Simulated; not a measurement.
Input and command of a calculation (plane waves; scalar-relativistic PAW potentials unless the input names others):

```yaml
crystal:
  lattice:
    - [4.9069100002, 0.0, 0.0]
    - [-2.4534550001, 4.2495087143, 0.0]
    - [0.0, 0.0, 5.1517201331]
  atoms:
    - { symbol: Ca, position: [0.0, 0.0, 0.0] }
    - { symbol: As, position: [0.3333333333, 0.6666666667, 0.5] }
    - { symbol: As, position: [0.6666666667, 0.3333333333, 0.5] }
    - { symbol: O, position: [0.3772083856, 0.3772083856, 0.7033945698] }
    - { symbol: O, position: [0.6227916144, 0.0, 0.7033945698] }
    - { symbol: O, position: [0.0, 0.6227916144, 0.7033945698] }
    - { symbol: O, position: [0.3772083856, 0.0, 0.2966054302] }
    - { symbol: O, position: [0.0, 0.3772083856, 0.2966054302] }
    - { symbol: O, position: [0.6227916144, 0.6227916144, 0.2966054302] }
basis:
  ecutwfc: "40.4 Ry"
kpoints:
  mp_grid: { grid: [6, 6, 6] }
hamiltonian:
  xc: pbe
scf:
  occupations: { method: gaussian, width: 0.02 }
output:
  forces: true
  eigenvalues: true
  stress: true
magnetization:
  spin_polarized: true
```

```bash
dft run input.yaml --threads 2 --pin off --max-ram 4096MiB --backend cpu --events-out ev --progress --plain --runs-dir out
```

Abridged log:
```
Pseudopotentials: kind: paw
Pseudopotential: Ca, paw, valence charge 10, recommended cutoff 420 eV (normal)
Pseudopotential: As, paw, valence charge 15, recommended cutoff 420 eV (normal)
Pseudopotential: O, paw, valence charge 6, recommended cutoff 420 eV (normal)
Functional definition: PBE
Crystal: 9 atoms, lattice volume = 107.423 Å³
Basis set: ecut = 549.67000216 eV, 3139 PW (Γ), exchange–correlation on 80×80×80 points (8 copies of the dense FFT grid, shifted against one another)
Bands: 47, of which v1, the nominal top of the filled ones, is band 38 counted from 1 (37 counted from 0)
Symmetry: 12 space group operations
Space group: P-31m (ITA 162), of the structure as read, at distance tolerance 4.8e-5 Å
k-points: 34 of 216
Initial density: superposition of atomic densities (chi_scale 0.1, normalization cell, long waves kept (reshape's long-wave potential 0.03 eV rms))
Initial wavefunctions: pseudopotential atomic-orbital guess
Functional: x = pbe(κ = 0.804, μ = 0.21951497), c = pbe(β = 0.06672455)
SCF iter   1: F=—  HF=-14937.791502 eV  |F-HF|=—  |Δ(HF+E_count)|=         —  Δρ=4.33e-2 (↑4.33e-2 ↓4.33e-2) dr2=9.44e0  dr2_m=0.00e0  M=0.000 μB ∫|m|=0.000 μB  β_m=0.30  ethr=3.10e-3  ⟨swp⟩=9.9  Hψ=7601  notcnv=0
spin=Collinear: Resta preconditioning applied to the charge; magnetization (m = ρ↑ − ρ↓) channel mixes plain (no charge-response kernel on spin).
SCF iter   2: F=—  HF=-14935.971274 eV  |F-HF|=—  |Δ(HF+E_count)|=    1.82e0  Δρ=2.90e-2 (↑2.90e-2 ↓2.90e-2) dr2=4.05e0  dr2_m=0.00e0  M=0.000 μB ∫|m|=0.000 μB  β_m=0.55  ethr=3.10e-3  ⟨swp⟩=3.0  Hψ=3227  notcnv=0  defer=62
SCF iter   3: F=—  HF=-14934.720676 eV  |F-HF|=—  |Δ(HF+E_count)|=    1.25e0  Δρ=6.73e-3 (↑6.73e-3 ↓6.73e-3) dr2=2.40e-1  dr2_m=0.00e0  M=0.000 μB ∫|m|=0.000 μB  β_m=0.65  ethr=3.10e-3  ⟨swp⟩=4.1  Hψ=4965  notcnv=0  defer=73
SCF iter   4: F=—  HF=-14934.675957 eV  |F-HF|=—  |Δ(HF+E_count)|=   4.47e-2  Δρ=2.11e-3 (↑2.11e-3 ↓2.11e-3) dr2=2.32e-2  dr2_m=0.00e0  M=0.000 μB ∫|m|=0.000 μB  β_m=0.73  ethr=3.15e-4  ⟨swp⟩=4.2  Hψ=3390  notcnv=0  defer=81
SCF iter   5: F=—  HF=-14934.676717 eV  |F-HF|=—  |Δ(HF+E_count)|=   7.60e-4  Δρ=6.94e-4 (↑6.94e-4 ↓6.94e-4) dr2=2.08e-3  dr2_m=0.00e0  M=0.000 μB ∫|m|=0.000 μB  β_m=0.78  ethr=3.06e-5  ⟨swp⟩=3.2  Hψ=3141  notcnv=0  defer=83
SCF iter   6: F=—  HF=-14934.677886 eV  |F-HF|=—  |Δ(HF+E_count)|=   1.17e-3  Δρ=2.01e-4 (↑2.01e-4 ↓2.01e-4) dr2=2.24e-4  dr2_m=0.00e0  M=0.000 μB ∫|m|=0.000 μB  β_m=0.89  ethr=2.74e-6  ⟨swp⟩=2.0  Hψ=3055  notcnv=0  defer=85
SCF iter   7: F=—  HF=-14934.678210 eV  |F-HF|=—  |Δ(HF+E_count)|=   3.24e-4  Δρ=7.03e-5 (↑7.03e-5 ↓7.03e-5) dr2=1.77e-5  dr2_m=0.00e0  M=0.000 μB ∫|m|=0.000 μB  β_m=0.94  ethr=2.94e-7  ⟨swp⟩=2.0  Hψ=2692  notcnv=0  defer=85
SCF iter   8: F=—  HF=-14934.678237 eV  |F-HF|=—  |Δ(HF+E_count)|=   2.72e-5  Δρ=2.06e-5 (↑2.06e-5 ↓2.06e-5) dr2=1.83e-6  dr2_m=0.00e0  M=0.000 μB ∫|m|=0.000 μB  β_m=0.97  ethr=2.33e-8  ⟨swp⟩=2.0  Hψ=2881  notcnv=0  defer=85
SCF iter   9: F=-14934.678239 eV  HF=-14934.678239 eV  |F-HF|=8.00e-8  |Δ(HF+E_count)|=   1.60e-6  Δρ=3.35e-6 (↑3.35e-6 ↓3.35e-6) dr2=6.45e-8  dr2_m=0.00e0  M=0.000 μB ∫|m|=0.000 μB  β_m=0.98  ethr=1.32e-10  ⟨swp⟩=11.2  Hψ=7946  notcnv=0
SCF iter  10: F=-14934.678239 eV  HF=-14934.678239 eV  |F-HF|=2.39e-9  |Δ(HF+E_count)|=   9.88e-8  Δρ=6.90e-7 (↑6.90e-7 ↓6.90e-7) dr2=1.97e-9  dr2_m=0.00e0  M=0.000 μB ∫|m|=0.000 μB  ethr=8.48e-11  ⟨swp⟩=2.5  Hψ=4881  notcnv=0
SCF 1 converged in 10 iterations: F = -14934.678239 eV  dr2 = 1.97e-9
SCF converged after 10 iterations
an eigenvalue changed by more than its tolerance at an iteration that met the thresholds in force, so the SCF went on 1 time: the last check found none over its tolerance
Magnetization: 0.0000 μB (38.0000 up, 38.0000 down)
Absolute magnetization: 0.0000 μB (∫|ρ↑−ρ↓|)
Spin contamination: 0.0000 ħ² per cell (⟨S²⟩ above its minimum at these occupations)
Per-site moments (μB) at R_I (Å): [(0.0, 0.99006901), (0.0, 0.76812234), (0.0, 0.76812234), (0.0, 0.76812234), (0.0, 0.76812234), (0.0, 0.76812234), (0.0, 0.76812234), (0.0, 0.76812234), (0.0, 0.76812234)]
Free energy (F): -14934.678239 eV
Harris-Foulkes:  -14934.678239 eV  (|F-HF|=2.39e-9)
Internal energy: -14934.678239 eV  (E = F + TS)
E sigma→0 (E₀):  -14934.678239 eV
Fermi energy:    8.393212 eV
--- Forces (eV/Å), atoms counted from 1 ---
  atom   1  Ca     0.00000000     0.00000000     0.00000000
  atom   2  As     0.00000000     0.00000000     0.00000000
  atom   3  As     0.00000000     0.00000000     0.00000000
  atom   4  O      0.00131872     0.00228409    -0.00139618
  atom   5  O     -0.00263744     0.00000000    -0.00139618
  atom   6  O      0.00131872    -0.00228409    -0.00139618
  atom   7  O      0.00263744     0.00000000     0.00139618
  atom   8  O     -0.00131872     0.00228409     0.00139618
  atom   9  O     -0.00131872    -0.00228409     0.00139618
--- Stress (GPa, compression-positive) ---
        0.046752       0.000000       0.000000
        0.000000       0.046752       0.000000
        0.000000       0.000000       0.022439
  P = ⅓ Tr σ = 0.0386 GPa (0.386 kbar)
```

Apart from outputs, empty bands and the relaxation, which only the reference makes, the input differs from a reference run on usual settings in basis.ecutwfc: 420 → "40.4 Ry"; magnetization: not typed → {"spin_polarized": true}. The reference, at the same geometry, ended its own course with pressure 0.03 GPa, largest force 0.004 eV/Å, gap on the mesh 3.40 eV. This run converged in 10 SCF iterations with an energy at zero smearing 3.94 meV/atom below the reference's, pressure 0.04 GPa, largest force 0.003 eV/Å, gap on the mesh 3.40 eV.

It took 14 s on 2 threads of Intel(R) Xeon(R) Platinum 8259CL CPU @ 2.50GHz (Skylake/Cascade Lake), on a shared host, peak memory 0.76 GiB.